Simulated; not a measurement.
# RbBr: what changed settings do

The reference input for the program (plane-wave DFT with PAW):

```yaml
crystal:
  lattice:
    - [4.1260773, 0.0, 0.0]
    - [0.0, 4.1260773, 0.0]
    - [0.0, 0.0, 4.1260773]
  atoms:
    - { symbol: Rb, position: [0.0, 0.0, 0.0] }
    - { symbol: Br, position: [0.5, 0.5, 0.5] }
basis:
  ecutwfc: 420
kpoints:
  mp_grid: { grid: [4, 4, 4] }
hamiltonian:
  xc: pbe
scf:
  occupations: { method: gaussian, width: 0.1 }
output:
  forces: true
  stress: true
  eigenvalues: true
```

Command:

```bash
dft run input.yaml --threads 1 --pin off --max-ram 1331MiB --backend cpu --events-out ev --progress --plain --runs-dir out
```

The run converges in 7 SCF iterations on 10 irreducible k-points: pressure 0.82 GPa, gap on the sampled k-points 4.08 eV.

The inputs are trials, many of them unsound on purpose. Their numbers show the effect of the settings and aren't properties of the material. Each trial's input is given as a difference from the reference's; energies are extrapolated to zero smearing where there is one, and pressure is positive in compression. Charged cells sit in a uniform background, and their pressures hang on that convention.

Question: Trial 1:

```diff
 kpoints:
+  mesh: [4, 4, 4]
 scf:
+  max_iter: 30
+  convergence: { dr2_threshold: "1e-11 eV" }
```

What happens?

Answer: The program refuses the input:

```text
Error: YAML parse error: error: line 13 column 3: unknown field `mesh`, expected one of mp_grid, list, band_path, initial_grid, further_shifts
```

Next try, without the unknown key:

```diff
 kpoints:
-  mesh: [4, 4, 4]
```

The run converges in 10 SCF iterations on 10 irreducible k-points: the reference's energy to 0.01 meV per atom, pressure 0.82 GPa, gap on the sampled k-points 4.08 eV.

Question: Trial 2 (strained):

```diff
 crystal:
   lattice:
-    - [4.1260773, 0.0, 0.0]
-    - [0.0, 4.1260773, 0.0]
-    - [0.0, 0.0, 4.1260773]
+    - [4.1455043885, -0.0303914534, -0.0391276919]
+    - [-0.0303914534, 4.0250408254, 0.0191085447]
+    - [-0.0391276919, 0.0191085447, 4.1685305929]
 kpoints:
-  mp_grid: { grid: [4, 4, 4] }
+  mp_grid: { kspacing: 0.71 }
 hamiltonian:
-  xc: pbe
+  xc: pw92
 scf:
-  occupations: { method: gaussian, width: 0.1 }
+  occupations: { method: gaussian, width: "0.01 Ry" }
+  max_iter: 80
+  convergence: { dr2_threshold: "1e-11 eV" }
 output:
-  forces: true
+  forces: false
```

How does this run end?

Answer: The run converges in 8 SCF iterations on 14 irreducible k-points: pressure -1.69 GPa, gap on the sampled k-points 3.67 eV.

Question: Trial 3:

```diff
 kpoints:
-  mp_grid: { grid: [4, 4, 4] }
+  mp_grid: { grid: [3, 4, 1] }
 scf:
-  occupations: { method: gaussian, width: 0.1 }
+  occupations: { method: tetrahedron_uncorrected }
+  max_iter: 40
 output:
+  dos: {}
```

What does the program give?

Answer: The run converges in 6 SCF iterations on 6 irreducible k-points: energy 535 meV per atom above the reference, pressure 5.63 GPa, gap on the sampled k-points 4.01 eV. It warns that the printed bands weren't solved further after the SCF; that the mesh lowers the symmetry.

Question: Trial 4:

```diff
 basis:
-  ecutwfc: 420
+  ecutwfc: 470
 hamiltonian:
-  xc: pbe
+  xc: pw92
```

How does this run end?

Answer: The run converges in 6 SCF iterations on 10 irreducible k-points: pressure -1.95 GPa, gap on the sampled k-points 3.67 eV.

Question: Trial 5:

```diff
-basis:
-  ecutwfc: 420
+basis: {}
 scf:
+  max_iter: 100
 output:
-  forces: true
+  forces: false
```

What happens?

Answer: The run converges in 7 SCF iterations on 10 irreducible k-points: energy 0.01 meV per atom below the reference, pressure 0.82 GPa, gap on the sampled k-points 4.08 eV.

Question: Trial 6:

```diff
+total_charge: 0.25
 hamiltonian:
-  xc: pbe
+  xc: revpbe
 scf:
+  eigensolver: { mixed_precision: false }
+  max_iter: 53
+accuracy: high
```

How does this run end?

Answer: The run converges in 8 SCF iterations on 10 irreducible k-points: pressure 3.68 GPa (with the neutralising background of the charged cell), no gap.

Timing: 7 of the runs behind this (inputs of 2 atoms) took 2.4 to 3.6 s of wall time each (median 2.8 s), on one thread (processor not recorded). Of these: PBE single point (4 runs), 2.4 to 3 s each; revPBE single point, 3.6 s. Each time covers all that its run computed. The program was a development build.
